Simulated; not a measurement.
# HfSiO4 (I4_1/amd): Ta in place of Hf

Aim: put Ta in place of Hf into a supercell of HfSiO4 (I4_1/amd) with 36 atoms, relax the atoms and find what it costs and how the neighbours respond, in several charge states.

Method: DFT PBE, scalar-relativistic, plane waves, PAW.

5 further runs of the same task are left out: 5 set aside as unsound or not needed.

## 1. The starting structure

The cell holds 36 atoms (Hf5O24Si6Ta): a = 6.645 Å, b = 6.645 Å, c = 10.173 Å, α = 109.06°, β = 109.06°, γ = 90.00°.

The coordinates of this cell stand in the input of its own run.

The host was relaxed before at PBE: a = 6.645 Å, b = 6.645 Å, c = 6.015 Å, α = 90.00°, β = 90.00°, γ = 90.00° (conventional cell), 11.066 Å³/atom.

Places, in fractions of the supercell: Ta in place of Hf at (0.000, 0.000, 0.000). The start keeps the symmetry of the ideal site.

Earlier runs gave the host's free energy in this supercell, -111815.190 eV, its gap, 5.31 eV, and ε0 = 12.62.

## 2. Charge 0, atoms relaxed

Input file input.yaml:

```yaml
crystal:
  lattice:
    - [0.0, -6.6449050372, 0.0]
    - [6.6449050372, 0.0, 0.0]
    - [-3.3224525186, 3.3224525186, 9.0224219439]
  atoms:
    - { symbol: Ta, position: [0.0, 0.0, 0.0], spin: 0.111 }
    - { symbol: Hf, position: [0.6666666667, 0.6666666667, 0.3333333333] }
    - { symbol: Hf, position: [0.3333333333, 0.3333333333, 0.6666666667] }
    - { symbol: Hf, position: [0.5833333333, 0.0833333333, 0.1666666667] }
    - { symbol: Hf, position: [0.25, 0.75, 0.5] }
    - { symbol: Hf, position: [0.9166666667, 0.4166666667, 0.8333333333] }
    - { symbol: Si, position: [0.0833333333, 0.5833333333, 0.1666666667] }
    - { symbol: Si, position: [0.75, 0.25, 0.5] }
    - { symbol: Si, position: [0.4166666667, 0.9166666667, 0.8333333333] }
    - { symbol: Si, position: [0.1666666667, 0.1666666667, 0.3333333333] }
    - { symbol: Si, position: [0.8333333333, 0.8333333333, 0.6666666667] }
    - { symbol: Si, position: [0.5, 0.5, 0.0] }
    - { symbol: O, position: [0.6238553626, 0.4396462982, 0.8792925965] }
    - { symbol: O, position: [0.2905220293, 0.1063129649, 0.2126259298], spin: 0.111 }
    - { symbol: O, position: [0.957188696, 0.7729796316, 0.5459592631] }
    - { symbol: O, position: [0.0229796316, 0.707188696, 0.0459592631], spin: 0.111 }
    - { symbol: O, position: [0.6896462982, 0.3738553626, 0.3792925965] }
    - { symbol: O, position: [0.3563129649, 0.0405220293, 0.7126259298] }
    - { symbol: O, position: [0.0229796316, 0.3387705672, 0.0459592631], spin: 0.111 }
    - { symbol: O, position: [0.6896462982, 0.0054372338, 0.3792925965] }
    - { symbol: O, position: [0.3563129649, 0.6721039005, 0.7126259298] }
    - { symbol: O, position: [0.9221039005, 0.1063129649, 0.2126259298], spin: 0.111 }
    - { symbol: O, position: [0.5887705672, 0.7729796316, 0.5459592631] }
    - { symbol: O, position: [0.2554372338, 0.4396462982, 0.8792925965] }
    - { symbol: O, position: [0.5603537018, 0.3761446374, 0.1207074035] }
    - { symbol: O, position: [0.2270203684, 0.042811304, 0.4540407369] }
    - { symbol: O, position: [0.8936870351, 0.7094779707, 0.7873740702], spin: 0.111 }
    - { symbol: O, position: [0.9594779707, 0.6436870351, 0.2873740702] }
    - { symbol: O, position: [0.6261446374, 0.3103537018, 0.6207074035] }
    - { symbol: O, position: [0.292811304, 0.9770203684, 0.9540407369], spin: 0.111 }
    - { symbol: O, position: [0.3278960995, 0.6436870351, 0.2873740702] }
    - { symbol: O, position: [0.9945627662, 0.3103537018, 0.6207074035] }
    - { symbol: O, position: [0.6612294328, 0.9770203684, 0.9540407369], spin: 0.111 }
    - { symbol: O, position: [0.2270203684, 0.4112294328, 0.4540407369] }
    - { symbol: O, position: [0.8936870351, 0.0778960995, 0.7873740702], spin: 0.111 }
    - { symbol: O, position: [0.5603537018, 0.7445627662, 0.1207074035] }
  host:
    lattice:
      - [-3.3224525186, 3.3224525186, 3.0074739813]
      - [3.3224525186, -3.3224525186, 3.0074739813]
      - [3.3224525186, 3.3224525186, -3.0074739813]
    atoms:
      - { symbol: Hf, position: [0.0, 0.0, 0.0] }
      - { symbol: Hf, position: [0.75, 0.25, 0.5] }
      - { symbol: Si, position: [0.25, 0.75, 0.5] }
      - { symbol: Si, position: [0.5, 0.5, 0.0] }
      - { symbol: O, position: [0.1347298303, 0.3189388947, 0.8157909356] }
      - { symbol: O, position: [0.0689388947, 0.7531479591, 0.6842090644] }
      - { symbol: O, position: [0.0689388947, 0.3847298303, 0.3157909356] }
      - { symbol: O, position: [0.5031479591, 0.3189388947, 0.1842090644] }
      - { symbol: O, position: [0.6810611053, 0.4968520409, 0.8157909356] }
      - { symbol: O, position: [0.6152701697, 0.9310611053, 0.6842090644] }
      - { symbol: O, position: [0.2468520409, 0.9310611053, 0.3157909356] }
      - { symbol: O, position: [0.6810611053, 0.8652701697, 0.1842090644] }
basis:
  ecutwfc: 420
  xc_grid: 2
kpoints:
  mp_grid: { grid: [2, 2, 2], shift: [0.0, 0.0, 0.0] }
hamiltonian:
  xc: pbe
scf:
  occupations: { method: gaussian, width: 0.02 }
  lower_state_search: "off"
output:
  forces: true
  stress: false
  eigenvalues: true
  populations: true
  charged_corrections:
    defect_position: [0.0, 0.0, 0.0]
    epsilon: [[12.6894, 0.0, 0.0], [0.0, 12.6894, 0.0], [0.0, 0.0, 12.4844]]
  write_density: true
  write_potential: true
  elf: true
  volumetric_format: npy
magnetization:
  spin_polarized: true
relax:
  adjacent_minimum: "off"
  f_tol: 0.03
  max_steps: 40
```

The run is started by

```console
> dft run input.yaml --threads 8 --pin off --max-ram 16384MiB --backend cpu --events-out ev --progress --plain --runs-dir out
```

The program printed, shortened:

```text
Warning: RAYON_NUM_THREADS=8 ignored (pool sized by the plan → 8); use --threads N
[...]
Pseudopotentials: kind: paw
Pseudopotential: Ta, paw, valence charge 13, recommended cutoff 420 eV (normal), Ta.paw
Pseudopotential: Hf, paw, valence charge 26, recommended cutoff 420 eV (normal), Hf.paw
Pseudopotential: Si, paw, valence charge 4, recommended cutoff 420 eV (normal), Si.paw
Pseudopotential: O, paw, valence charge 6, recommended cutoff 420 eV (normal), O.paw
Functional definition: PBE
[...]
Crystal: 36 atoms, lattice volume = 398.383 Å³
Basis set: ecut = 420 eV, 7671 PW (Γ), exchange–correlation on 90×90×144 points (8 copies of the dense FFT grid, shifted against one another)
Bands: 192, of which v1, the nominal top of the filled ones, is band 156 counted from 1 (155 counted from 0)
Symmetry: 8 space group operations
Space group: I-4m2 (ITA 119), of the structure as read, at distance tolerance 7.4e-5 Å
Magnetic group: BNS 119.315 (UNI 975), of the structure as read, at distance tolerance 7.4e-5 Å
k-points: 4 of 8
[...]
Starting moments: Σ|m| = 0.999 μB on 9 of 36 sites
[...]
SCF iter   1: F=—  HF=-106048.782160 eV  |F-HF|=—  |Δ(HF+E_count)|=         —  Δρ=5.42e-2 (↑5.42e-2 ↓5.40e-2)  dr2=1.02e2  dr2_m=6.83e-2  M=0.069 μB ∫|m|=0.269 μB  β_m=0.30  ethr=3.10e-3  ⟨swp⟩=6.0  Hψ=5174  notcnv=0  defer=140
[...]
spin=Collinear: Kerker preconditioning applied to the charge; magnetization (m = ρ↑ − ρ↓) channel mixes plain (no charge-response kernel on spin).
[...]
spin=Collinear: Resta preconditioning applied to the charge; magnetization (m = ρ↑ − ρ↓) channel mixes plain (no charge-response kernel on spin).
[...]
spin-set hold released at iteration 12 (site moments contracting): the magnetisation degrees of freedom join the quasi-Newton model from the next iteration; the mixer history was flushed
[...]
relax step   1: F+E_penalty+E_count = -106022.11433664 eV  Δ(F+E_penalty+E_count) = +0.000e0 eV  max|allowed force component| = 3.836e-1 eV/Å  Δτ_max = 0.0000 Å  (16 SCF iters, dr2 threshold 2.25e-5 eV, accepted)
[...]
Starting moments: Σ|m| = 0.999 μB on 9 of 36 sites; this step starts from the density that it was given
[...]
SCF iter   1: F=—  HF=-106022.168610 eV  |F-HF|=—  |Δ(HF+E_count)|=         —  Δρ=1.80e-3 (↑1.78e-3 ↓1.80e-3)  dr2=3.41e-2  dr2_m=2.14e-4  M=1.000 μB ∫|m|=1.081 μB  β_m=0.30  ethr=1.10e-5  ⟨swp⟩=2.1  Hψ=4705  notcnv=0  defer=233
[...]
spin=Collinear: Resta preconditioning applied to the charge; magnetization (m = ρ↑ − ρ↓) channel mixes plain (no charge-response kernel on spin).
```

## 3. The log goes on: Ta_Hf, charge +0, atoms relaxed at the host's cell

The log, continued, shortened:

```text
SCF iter   2: F=—  HF=-106022.163892 eV  |F-HF|=—  |Δ(HF+E_count)|=   4.72e-3  Δρ=1.26e-3 (↑1.25e-3 ↓1.26e-3)  dr2=1.61e-2  dr2_m=1.18e-4  M=1.000 μB ∫|m|=1.081 μB  β_m=0.62  ethr=1.10e-5  ⟨swp⟩=2.0  Hψ=2498  notcnv=0  defer=233
[...]
relax step   2: F+E_penalty+E_count = -106022.16072333 eV  Δ(F+E_penalty+E_count) = -4.639e-2 eV  max|allowed force component| = 3.582e-1 eV/Å  Δτ_max = 0.0348 Å  (5 SCF iters, dr2 threshold 9.20e-6 eV, accepted)
[...]
relax step   5: F+E_penalty+E_count = -106022.17435004 eV  Δ(F+E_penalty+E_count) = -2.172e-3 eV  max|allowed force component| = 1.352e-2 eV/Å  Δτ_max = 0.0060 Å  (4 SCF iters, dr2 threshold 6.03e-6 eV, accepted)
[...]
relax step   6: F+E_penalty+E_count = -106022.17435217 eV  Δ(F+E_penalty+E_count) = -2.129e-6 eV  max|allowed force component| = 1.249e-2 eV/Å  Δτ_max = 0.0000 Å  (4 SCF iters, accepted)
SCF converged after 4 iterations
Magnetization: 1.0000 μB (156.0000 up, 155.0000 down)
Absolute magnetization: 1.0872 μB (∫|ρ↑−ρ↓|, with the PAW one-centre terms)
Spin contamination: 0.0021 ħ² per cell (⟨S²⟩ above its minimum at these occupations)
[...]
Free energy (F): -106022.174352 eV
[...]
E sigma→0 (E₀):  -106022.174352 eV
Fermi energy:    14.071131 eV
[...]
--- Forces (eV/Å), atoms counted from 1 ---
  atom   1  Ta     0.00000000     0.00000000    -0.00000000
  atom   2  Hf     0.00000000     0.00000000     0.01063379
  atom   3  Hf     0.00000000    -0.00000000    -0.01063379
  atom   4  Hf    -0.00000000     0.00000000     0.01248518
  atom   5  Hf    -0.00000000    -0.00000000     0.00000000
  atom   6  Hf    -0.00000000    -0.00000000    -0.01248518
  atom   7  Si     0.00000000     0.00000000     0.00825308
  atom   8  Si     0.00000000    -0.00000000    -0.00000000
[...]
--- Band table (eV; the first three rows and the last of 8) ---
[...]
```

## 4. More of the same log: Ta_Hf, charge +0, atoms relaxed at the host's cell

Output, continued, shortened:

```text
[...]
--- Relaxed structure (6 steps of the walk, 6 accepted, 0 SCFs on fresh bases) ---
  F+E_penalty+E_count = -106022.17435217 eV   max|allowed force component| = 1.249e-2 eV/Å
  atoms:
    - { symbol: Ta, position: [-6.11479764765428e-21, -1.4499559305349663e-20, -1.585543817431173e-20] }
    - { symbol: Hf, position: [0.6666560580847313, 0.6666560580847313, 0.3333121161694626] }
    - { symbol: Hf, position: [0.33334394191526867, 0.33334394191526867, 0.6666878838305373] }
    - { symbol: Hf, position: [0.5817306167153897, 0.08173061671538985, 0.1634612334307797] }
    - { symbol: Hf, position: [0.25, 0.7499999999999999, 0.5] }
    - { symbol: Hf, position: [0.91826938328461, 0.41826938328461016, 0.8365387665692203] }
    - { symbol: Si, position: [0.08356242470977703, 0.5835624247097769, 0.1671248494195541] }
    - { symbol: Si, position: [0.7499999999999999, 0.25, 0.5] }
[...]
     8     Si      2.3510     0.0140
     9     Si      2.3420    -0.0002
    10     Si      2.3420    -0.0002
    11     Si      2.3375     0.0008
    12      O      6.7205     0.0008
    13      O      6.7186    -0.0018
    14      O      6.7241    -0.0000
    15      O      6.7266     0.0119
    16      O      6.7266    -0.0001
    17      O      6.7217     0.0013
    18      O      6.7266     0.0119
    19      O      6.7266    -0.0001
    20      O      6.7217     0.0013
    21      O      6.7186    -0.0018
    22      O      6.7241    -0.0000
    23      O      6.7205     0.0008
    24      O      6.7205     0.0008
    25      O      6.7241    -0.0000
    26      O      6.7186    -0.0018
    27      O      6.7217     0.0013
    28      O      6.7266    -0.0001
    29      O      6.7266     0.0119
    30      O      6.7217     0.0013
    31      O      6.7266    -0.0001
    32      O      6.7266     0.0119
    33      O      6.7241    -0.0000
    34      O      6.7186    -0.0018
    35      O      6.7205     0.0008
  spilling = 0.006103 (of n_electrons = 311.000000)
```

Run time: 53 s. Hardware: 8 threads of Arm Neoverse V1, shared host; peak memory 2.5 GiB.

Step by step:

```tsv
step	energy from step 1 (eV/cell)	largest force component (eV/Å)
1	0.0000	0.3836
2	-0.0464	0.3582
3	-0.0572	0.2072
4	-0.0578	0.1342
5	-0.0600	0.0135
6	-0.0600	0.0125
```

Step 1 is the start. Step 6 solves the same geometry again.

The largest move, 0.05 Å, is shared by several atoms, O14 among them.

It ends with free energy -106022.174 eV, gap on the mesh 0.75 eV, cell moment 1.00 μB.

Density in a lattice plane of the grid's cell (edges 6.64 and 10.17 Å, at 0.082 of the third edge), which holds Hf and O.

Ten even steps from ' ' (0.03 e/Å³) to '@' (29.60 e/Å³):
```
                                
                                
                                
                            ::::
            ..              ..  
          ....                  
                                
                                
                                
        ..                      
      ....                      
                      ..        
                                
                                
          ..                  ..
        ::::    ..++++..    ..::
                --@@**..        
                ..::            
..                              
..                              
```
Columns run along the first of these edges and rows up along the second, over one cell in 16 and 20 even steps from the bottom left corner. Atoms in the plane (fractional): Hf at (0.58, 0.16), O at (0.29, 0.21), O at (0.92, 0.21), O at (0.90, 0.79).

ELF in the same plane.

Values, 12 rows by 8 columns:
```
0.15 0.11 0.69 0.49 0.26 0.70 0.30 0.13
0.82 0.04 0.07 0.44 0.27 0.04 0.30 0.77
0.68 0.02 0.68 0.70 0.70 0.02 0.67 0.71
0.02 0.04 0.77 0.82 0.23 0.01 0.09 0.18
0.07 0.03 0.11 0.08 0.02 0.07 0.04 0.05
0.02 0.64 0.78 0.65 0.02 0.14 0.52 0.13
0.06 0.80 0.80 0.33 0.06 0.79 0.82 0.31
0.23 0.22 0.21 0.18 0.08 0.71 0.58 0.04
0.83 0.21 0.81 0.81 0.09 0.49 0.09 0.80
0.74 0.35 0.72 0.60 0.83 0.83 0.21 0.75
0.48 0.24 0.14 0.11 0.52 0.29 0.10 0.17
0.64 0.46 0.72 0.78 0.08 0.78 0.72 0.46
```
Columns run along the first of these edges and rows up along the second, over one cell in 8 and 12 even steps from the bottom left corner. Atoms in the plane (fractional): Hf at (0.58, 0.16), O at (0.29, 0.21), O at (0.92, 0.21), O at (0.90, 0.79).

Both are smooth fields of the valence electrons: close to the nuclei they are not physical.

Spin density (up less down) in a lattice plane of the grid's cell (edges 6.64 and 10.17 Å, at 0.082 of the third edge), which holds Hf and O.

Values in e/Å³, 12 rows by 8 columns:
```
 0.02  0.02  0.00  0.01  0.01  0.01  0.00  0.04
 0.00  0.00  0.00  0.00  0.00  0.00  0.00 -0.01
 0.00  0.00  0.00  0.00  0.00  0.00  0.00 -0.01
 0.00  0.00  0.00  0.00  0.00  0.00  0.00  0.00
 0.00  0.00  0.00  0.00  0.00  0.00  0.00  0.00
 0.00  0.00  0.00  0.00  0.00  0.00  0.00  0.00
 0.00  0.00  0.00  0.00  0.00  0.00  0.00  0.00
 0.00  0.00  0.00  0.00  0.00  0.00  0.00  0.00
 0.00  0.00  0.00  0.00  0.00  0.00  0.00  0.00
 0.00  0.00 -0.01  0.00  0.00  0.00  0.00 -0.01
 0.02  0.04  0.00  0.00  0.00  0.00  0.00  0.01
 0.04  0.24  0.00  0.01  0.00  0.01  0.00  0.24
```
Columns run along the first of these edges and rows up along the second, over one cell in 8 and 12 even steps from the bottom left corner. Atoms in the plane (fractional): Hf at (0.58, 0.16), O at (0.29, 0.21), O at (0.92, 0.21), O at (0.90, 0.79).

The highest ELF values outside the cores: 0.86 in the shell around O, 0.6 Å from O; 0.86 on the O–Si line, 0.7 Å from O; 0.85 beside O, off the lines to its neighbours, 0.6 Å from O.

(Continued in part 2 of 2.)
